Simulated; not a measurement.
# Will it converge? V₃Pt

The cell (8 atoms) is V₃Pt as a measured crystal structure (space group Pm-3n). Source: COD entry 1523723; the sample's temperature and pressure aren't taken into account, and it need not be the stable phase.

```
Pt V
1.0
     4.80800    0.00000    0.00000
     0.00000    4.80800    0.00000
     0.00000    0.00000    4.80800
Pt V
2 6
Cartesian
  0.0000 0.0000 0.0000
  2.4040 2.4040 2.4040
  1.2020 0.0000 2.4040
  2.4040 3.6060 0.0000
  3.6060 0.0000 2.4040
  2.4040 1.2020 0.0000
  0.0000 2.4040 3.6060
  0.0000 2.4040 1.2020
```

Site labels below count the atoms in this order, from 1.

These are results of DFT, PBE, PAW, plane waves, scalar-relativistic, not measurements.

* Plane-wave cutoff: 420 eV
* k-point mesh: 5×5×5 (Γ-centred)
* Occupations: Fermi–Dirac smearing, 0.1 eV
* Spin: collinear, starting moments V3 2.00, V4 2.00, V5 2.00, V6 2.00, V7 2.00, V8 2.00 μB

The starting density is a sum of atomic densities. β is the mixing step of the charge; the magnetisation has a step of its own, which the program sets unless it is named.

Only one magnetic start was run, with no search, so the state need not be the lowest.

Default run: converged in 16 iterations, non-magnetic, no gap on the k-mesh. The search for lower states is off, and runs that name a mixer don't switch to direct minimisation.

**Question.** Change to Anderson, β 1.0, history 8, no preconditioner (limit 60 iterations). Does it converge, and to what?

**Answer.** Converged in 20 iterations: the same free energy.

**Question.** What happens with Anderson, β 0.8, history 12, no preconditioner (limit 60 iterations)?

**Answer.** Converged in 20 iterations: the same free energy.

**Question.** Outcome with Broyden, β 0.3, history 8, no preconditioner (limit 60 iterations)?

**Answer.** Converged in 20 iterations: the same free energy.

**Question.** What happens with Fermi–Dirac smearing, width 0.15 eV (limit 60 iterations)?

**Answer.** Converged in 16 iterations: free energy shifted by -26.2 meV/atom, zero-width estimate shifted by -3.1 meV/atom, pressure 1.1 GPa against 0.8.

**Question.** Change to linear mixing, β 0.3, no preconditioner (limit 60 iterations). Does it converge, and to what?

**Answer.** Not converged after 60 iterations. The run falls into a cycle of 2 steps and the residual stays around 3e+01 eV: the energy estimate swings by 2 eV, as each step overshoots and the next one undoes it.

**Question.** Rank these settings by the iterations they needed, fewest first.
A. default SCF settings
B. Anderson, β 1.0, backtracking line search
C. Anderson, β 0.8, history 12, no preconditioner

**Answer.** A (16), B (19), C (20).

The run was started with:
```sh
dft run input.yaml --threads 2 --pin off --max-ram 5120MiB --backend cpu --events-out ev --progress --plain --runs-dir out
```

Machine: 2 threads of Intel(R) Xeon(R) 6975P-C (Granite Rapids), on a shared host.

**Question.** Estimate the wall time and peak memory of the default run on this machine.

**Answer.** 8.2 s, 0.55 GiB (16 iterations, 10 k-points after symmetry).
